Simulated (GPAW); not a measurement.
# NbGeSb (P4/nmm) in GPAW: relaxation of cell and atoms with PBEsol

Aim: the relaxation of cell and atoms of NbGeSb with PBEsol.

Everything below comes from runs of GPAW 26.7.0. Logs are shortened: lines on timing, memory, paths and dates and some standing lists are left out, and cuts for length are marked. The log counts tension as positive stress, the text compression.

## 1. The crystal as given

It takes space group P4/nmm (No. 129, tetragonal). Conventional cell: a = 3.735 Å, b = 3.735 Å, c = 8.258 Å, α = 90.00°, β = 90.00°, γ = 90.00°. Around Sb (site symmetry 4mm) lie 5 Nb at 2.89 to 3.04 Å and 4 Sb at 3.24 Å. Around Nb (site symmetry 4mm) lie 4 Ge at 2.75 Å and 5 Sb at 2.89 to 3.04 Å. Ge (site symmetry -4m2) has 4 Ge at 2.64 Å and 4 Nb at 2.75 Å as nearest neighbours.

The cell comes from a database or a generator and needn't be the stable form of this composition.

## 2. Relaxation of cell and atoms, PBEsol

File run.py:

```python
from ase.filters import FrechetCellFilter
from ase.io import read, write
from ase.optimize import LBFGS
from gpaw import GPAW, PW, setup_paths

setup_paths.insert(0, '.')

atoms = read('NbGeSb.xyz')

calc = GPAW(mode=PW(600),
            xc='PBEsol',
            kpts={'size': (5, 5, 2), 'gamma': True},
            occupations={'name': 'fermi-dirac', 'width': 0.05},
            nbands=53,
            convergence={'density': 1e-06, 'energy': 1e-06, 'eigenstates': 1e-10},
            maxiter=150,
            txt='gpaw.txt')
atoms.calc = calc
opt = LBFGS(FrechetCellFilter(atoms), trajectory='relax.traj', logfile='-')
done = opt.run(fmax=0.05, steps=40)
calc.write('gs.gpw')
write('result.traj', atoms)
print('Converged:', done)
print('Cell:', atoms.cell.cellpar().round(4))
print('Volume:', round(atoms.get_volume(), 4))
print(atoms.get_scaled_positions().round(5))
```

File NbGeSb.xyz:

```xyz
6
Lattice="3.7353113100 0.0000000000 0.0000000000 0.0000000000 3.7353113100 0.0000000000 0.0000000000 0.0000000000 8.2580047000" Properties=species:S:1:pos:R:3 pbc="T T T"
Sb     1.8676556550      0.0000000000      5.0669315768
Sb     0.0000000000      1.8676556550      3.1910731232
Nb     1.8676556550      0.0000000000      2.0243287899
Nb     0.0000000000      1.8676556550      6.2336759101
Ge     1.8676556550      1.8676556550      0.0000000000
Ge     0.0000000000      0.0000000000      0.0000000000
```

Potentials or basis: PAW data sets generated in the run's folder for this functional, pw.

Launch:

```sh
$ gpaw-setup -f PBEsol Ge Nb Sb
$ OMP_NUM_THREADS=1 python run.py
```

gpaw.txt:

```text
__  _  _
 | _ |_)|_||  |
 |__||  | ||/\| - 26.7.0

Input parameters:
  mode=PW(ecut=600.0),
  convergence={'density': 1e-06, 'energy': 1e-06, 'eigenstates': 1e-10},
  kpts=MonkhorstPack(size=(5, 5, 2), gamma=True),
  maxiter=150,
  nbands=53,
  occupations=Occupations(name='fermi-dirac', width=0.05),
  xc=XC(name='PBEsol')

Diagonalizing LCAO Hamiltonian
Converting LCAO to pw mode
   .--------.
  /|        |
 * |        |
 |Nb        |
 | |        |
 | |        |
 | |  Sb    |
 |Sb        |
 | |        |
 | |        |
 | .--Nb----.
 |/    Ge  /
 Ge-------*

Atoms  # Å, Bohr magnetons
|   | symbol |        x |        y |        z |    initial magnetic moments |
|---|--------|----------|----------|----------|-----------------------------|
| 0 |     Sb | 1.867656 | 0.000000 | 5.066932 | ( 0.0000,  0.0000,  0.0000) |
| 1 |     Sb | 0.000000 | 1.867656 | 3.191073 | ( 0.0000,  0.0000,  0.0000) |
| 2 |     Nb | 1.867656 | 0.000000 | 2.024329 | ( 0.0000,  0.0000,  0.0000) |
| 3 |     Nb | 0.000000 | 1.867656 | 6.233676 | ( 0.0000,  0.0000,  0.0000) |
| 4 |     Ge | 1.867656 | 1.867656 | 0.000000 | ( 0.0000,  0.0000,  0.0000) |
| 5 |     Ge | 0.000000 | 0.000000 | 0.000000 | ( 0.0000,  0.0000,  0.0000) |

Unit cell  # Å
| periodic |        x |        y |        z |  lengths |    angles |
|----------|----------|----------|----------|----------|-----------|
|      yes | 3.735311 | 0.000000 | 0.000000 | 3.735311 | 90.000000 |
|      yes | 0.000000 | 3.735311 | 0.000000 | 3.735311 | 90.000000 |
|      yes | 0.000000 | 0.000000 | 8.258005 | 8.258005 | 90.000000 |

Number of symmetries: 8
Symmetry operations  # r_c * U_cc + t_c -> r_c
|   | kind |            matrix            |
|---|------|------------------------------|
| 0 |  E   |  1, 0, 0,  0, 1, 0,  0, 0, 1 |
| 1 |  σ   |  1, 0, 0,  0,-1, 0,  0, 0, 1 |
| 2 |  C2  |  0, 1, 0,  1, 0, 0,  0, 0,-1 |
| 3 |  S4  |  0, 1, 0, -1, 0, 0,  0, 0,-1 |
| 4 |  S4  |  0,-1, 0,  1, 0, 0,  0, 0,-1 |
| 5 |  C2  |  0,-1, 0, -1, 0, 0,  0, 0,-1 |
| 6 |  σ   | -1, 0, 0,  0, 1, 0,  0, 0, 1 |
| 7 |  C2  | -1, 0, 0,  0,-1, 0,  0, 0, 1 |

BZ-sampling:
  Number of BZ points: 50
  Number of IBZ points: 12
[... 187 lines left out ...]
Fermi level: 10.366
Eigenvalues  # (at kpt = [0.000, 0.000, 0.000])
| band index |      eig [eV] | occ [0-2] |
|------------|---------------|-----------|
|          0 |       -44.733 |     2.000 |
|        ... |               |           |
|         25 |         7.051 |     2.000 |
|         26 |         7.820 |     2.000 |
|         27 |         8.477 |     2.000 |
|         28 |         8.477 |     2.000 |
|         29 |         9.679 |     2.000 |
|         30 |         9.898 |     2.000 |
[... 8 lines left out ...]
|         39 |        14.394 |     0.000 |
|         40 |        14.394 |     0.000 |
|        ... |               |           |
|         52 |        20.110 |     0.000 |

No gap
No difference between direct/indirect transitions

Stress tensor  # eV/Ang^3
|        x |        y |        z |
|----------|----------|----------|
| 0.023229 | 0.000000 | 0.000000 |
| 0.000000 | 0.023229 | 0.000000 |
| 0.000000 | 0.000000 | 0.026607 |

Forces  # eV/Ang
|       x |       y |        z |
|---------|---------|----------|
| 0.00000 | 0.00000 | -0.00701 |  # Sb   0
| 0.00000 | 0.00000 |  0.00701 |  # Sb   1
| 0.00000 | 0.00000 |  0.03030 |  # Nb   2
| 0.00000 | 0.00000 | -0.03030 |  # Nb   3
| 0.00000 | 0.00000 |  0.00000 |  # Ge   4
| 0.00000 | 0.00000 |  0.00000 |  # Ge   5

Interpolating wave functions to new cell
   .--------.
  /|        |
 * |        |
 |Nb        |
 | |        |
 | |        |
 | | Sb     |
 |Sb        |
 | |        |
 | |        |
 | .-Nb-----.
 |/   Ge   /
 Ge-------*

Atoms  # Å, Bohr magnetons
|   | symbol |        x |        y |        z |    initial magnetic moments |
|---|--------|----------|----------|----------|-----------------------------|
| 0 |     Sb | 1.865673 | 0.000000 | 5.060671 | ( 0.0000,  0.0000,  0.0000) |
| 1 |     Sb | 0.000000 | 1.865673 | 3.187294 | ( 0.0000,  0.0000,  0.0000) |
| 2 |     Nb | 1.865673 | 0.000000 | 2.022300 | ( 0.0000,  0.0000,  0.0000) |
| 3 |     Nb | 0.000000 | 1.865673 | 6.225665 | ( 0.0000,  0.0000,  0.0000) |
| 4 |     Ge | 1.865673 | 1.865673 | 0.000000 | ( 0.0000,  0.0000,  0.0000) |
| 5 |     Ge | 0.000000 | 0.000000 | 0.000000 | ( 0.0000,  0.0000,  0.0000) |

Unit cell  # Å
| periodic |        x |        y |        z |  lengths |    angles |
|----------|----------|----------|----------|----------|-----------|
|      yes | 3.731346 | 0.000000 | 0.000000 | 3.731346 | 90.000000 |
|      yes | 0.000000 | 3.731346 | 0.000000 | 3.731346 | 90.000000 |
|      yes | 0.000000 | 0.000000 | 8.247965 | 8.247965 | 90.000000 |

Number of symmetries: 8
Symmetry operations  # r_c * U_cc + t_c -> r_c
|   | kind |            matrix            |
|---|------|------------------------------|
| 0 |  E   |  1, 0, 0,  0, 1, 0,  0, 0, 1 |
| 1 |  σ   |  1, 0, 0,  0,-1, 0,  0, 0, 1 |
| 2 |  C2  |  0, 1, 0,  1, 0, 0,  0, 0,-1 |
| 3 |  S4  |  0, 1, 0, -1, 0, 0,  0, 0,-1 |
| 4 |  S4  |  0,-1, 0,  1, 0, 0,  0, 0,-1 |
| 5 |  C2  |  0,-1, 0, -1, 0, 0,  0, 0,-1 |
| 6 |  σ   | -1, 0, 0,  0, 1, 0,  0, 0, 1 |
| 7 |  C2  | -1, 0, 0,  0,-1, 0,  0, 0, 1 |

BZ-sampling:
  Number of BZ points: 50
  Number of IBZ points: 12
[... 184 lines left out ...]
Fermi level: 10.415
Eigenvalues  # (at kpt = [0.000, 0.000, 0.000])
| band index |      eig [eV] | occ [0-2] |
|------------|---------------|-----------|
|          0 |       -44.678 |     2.000 |
|        ... |               |           |
|         25 |         7.087 |     2.000 |
|         26 |         7.856 |     2.000 |
|         27 |         8.518 |     2.000 |
|         28 |         8.518 |     2.000 |
|         29 |         9.722 |     2.000 |
|         30 |         9.945 |     2.000 |
[... 8 lines left out ...]
|         39 |        14.458 |     0.000 |
|         40 |        14.458 |     0.000 |
|        ... |               |           |
|         52 |        20.179 |     0.000 |

No gap
No difference between direct/indirect transitions

Stress tensor  # eV/Ang^3
|         x |        y |         z |
|-----------|----------|-----------|
|  0.020818 | 0.000000 | -0.000000 |
|  0.000000 | 0.020818 |  0.000000 |
| -0.000000 | 0.000000 |  0.023984 |

Forces  # eV/Ang
|        x |       y |        z |
|----------|---------|----------|
| -0.00000 | 0.00000 | -0.01251 |  # Sb   0
|  0.00000 | 0.00000 |  0.01251 |  # Sb   1
|  0.00000 | 0.00000 |  0.02865 |  # Nb   2
| -0.00000 | 0.00000 | -0.02865 |  # Nb   3
|  0.00000 | 0.00000 |  0.00000 |  # Ge   4
|  0.00000 | 0.00000 |  0.00000 |  # Ge   5

Interpolating wave functions to new cell

        Nb

            Sb
        Sb

            Nb
             Ge
       Ge

Atoms  # Å, Bohr magnetons
|   | symbol |         x |        y |        z |    initial magnetic moments |
|---|--------|-----------|----------|----------|-----------------------------|
| 0 |     Sb |  1.848779 | 0.000000 | 5.006226 | ( 0.0000,  0.0000,  0.0000) |
| 1 |     Sb |  0.000000 | 1.848779 | 3.155758 | ( 0.0000,  0.0000,  0.0000) |
| 2 |     Nb |  1.848779 | 0.000000 | 2.005092 | ( 0.0000,  0.0000,  0.0000) |
| 3 |     Nb | -0.000000 | 1.848779 | 6.156892 | ( 0.0000,  0.0000,  0.0000) |
| 4 |     Ge |  1.848779 | 1.848779 | 0.000000 | ( 0.0000,  0.0000,  0.0000) |
| 5 |     Ge |  0.000000 | 0.000000 | 0.000000 | ( 0.0000,  0.0000,  0.0000) |

Unit cell  # Å
| periodic |        x |        y |        z |  lengths |    angles |
|----------|----------|----------|----------|----------|-----------|
|      yes | 3.697559 | 0.000000 | 0.000000 | 3.697559 | 90.000000 |
|      yes | 0.000000 | 3.697559 | 0.000000 | 3.697559 | 90.000000 |
|      yes | 0.000000 | 0.000000 | 8.161984 | 8.161984 | 90.000000 |

Number of symmetries: 8
Symmetry operations  # r_c * U_cc + t_c -> r_c
|   | kind |            matrix            |
|---|------|------------------------------|
| 0 |  E   |  1, 0, 0,  0, 1, 0,  0, 0, 1 |
| 1 |  σ   |  1, 0, 0,  0,-1, 0,  0, 0, 1 |
| 2 |  C2  |  0, 1, 0,  1, 0, 0,  0, 0,-1 |
| 3 |  S4  |  0, 1, 0, -1, 0, 0,  0, 0,-1 |
| 4 |  S4  |  0,-1, 0,  1, 0, 0,  0, 0,-1 |
| 5 |  C2  |  0,-1, 0, -1, 0, 0,  0, 0,-1 |
| 6 |  σ   | -1, 0, 0,  0, 1, 0,  0, 0, 1 |
| 7 |  C2  | -1, 0, 0,  0,-1, 0,  0, 0, 1 |

BZ-sampling:
  Number of BZ points: 50
  Number of IBZ points: 12
[... 186 lines left out ...]
Fermi level: 10.840
Eigenvalues  # (at kpt = [0.000, 0.000, 0.000])
| band index |      eig [eV] | occ [0-2] |
|------------|---------------|-----------|
|          0 |       -44.197 |     2.000 |
|        ... |               |           |
|         24 |         7.393 |     2.000 |
|         25 |         7.393 |     2.000 |
|         26 |         8.167 |     2.000 |
|         27 |         8.866 |     2.000 |
|         28 |         8.866 |     2.000 |
|         29 |        10.100 |     2.000 |
[... 8 lines left out ...]
|         38 |        14.562 |     0.000 |
|         39 |        15.017 |     0.000 |
|        ... |               |           |
|         52 |        20.773 |     0.000 |

No gap
No difference between direct/indirect transitions

Stress tensor  # eV/Ang^3
|         x |         y |        z |
|-----------|-----------|----------|
| -0.001396 |  0.000000 | 0.000000 |
|  0.000000 | -0.001396 | 0.000000 |
|  0.000000 |  0.000000 | 0.000034 |

Forces  # eV/Ang
|        x |       y |        z |
|----------|---------|----------|
|  0.00000 | 0.00000 | -0.04740 |  # Sb   0
|  0.00000 | 0.00000 |  0.04740 |  # Sb   1
|  0.00000 | 0.00000 |  0.01794 |  # Nb   2
| -0.00000 | 0.00000 | -0.01794 |  # Nb   3
| -0.00000 | 0.00000 |  0.00000 |  # Ge   4
| -0.00000 | 0.00000 |  0.00000 |  # Ge   5

# Writing to gs.gpw (mode='')
```

Wall time 2.7 min (1 thread of Intel Xeon Platinum 8375C at 2.90GHz (Ice Lake), shared host); peak memory 0.3 GiB.

Results:

```yaml
Free_energy: -44.2860 eV
Relaxed_volume: 18.60 Å³/atom
Relaxed_cell: a = 3.698 Å, b = 3.698 Å, c = 8.162 Å, α = 90.00°, β = 90.00°, γ = 90.00°
Space_group_after_relaxing_to_0.05_Å: P4/nmm (No. 129)
Energy_gained_by_relaxing: 7.3 meV/atom
Ionic_steps: 3
Pressure_after_relaxing: 0.1 GPa
Largest_force_after_relaxing: 0.047 eV/Å
Band_gap_on_the_k_mesh: none (metal or under the smearing width)
```

Forces in eV/Å, atoms in the order of the input:
```
Sb   0.000  0.000 -0.047
Sb   0.000  0.000  0.047
Nb   0.000  0.000  0.018
Nb   0.000  0.000 -0.018
Ge   0.000  0.000  0.000
Ge   0.000  0.000  0.000
```

Step by step:
```
step  energy change (eV)  largest force (eV/Å)  pressure (GPa)  volume (Å³)
   1              0.0000                0.0303           -3.90       115.22
   2             -0.0088                0.0286           -3.50       114.84
   3             -0.0435                0.0474            0.15       111.59
```

Final structure:
```
Sb Nb Ge
1.0
     3.69756    0.00000    0.00000
     0.00000    3.69756    0.00000
     0.00000    0.00000    8.16198
Sb Nb Ge
2 2 2
Direct
  0.50000 0.00000 0.61336
  0.00000 0.50000 0.38664
  0.50000 0.00000 0.24566
  0.00000 0.50000 0.75434
  0.50000 0.50000 0.00000
  0.00000 0.00000 0.00000
```

Caveat: the k mesh is coarse (spacing up to 0.38 Å⁻¹), so the values aren't converged; the real-space grid changes only in steps as the cell moves.
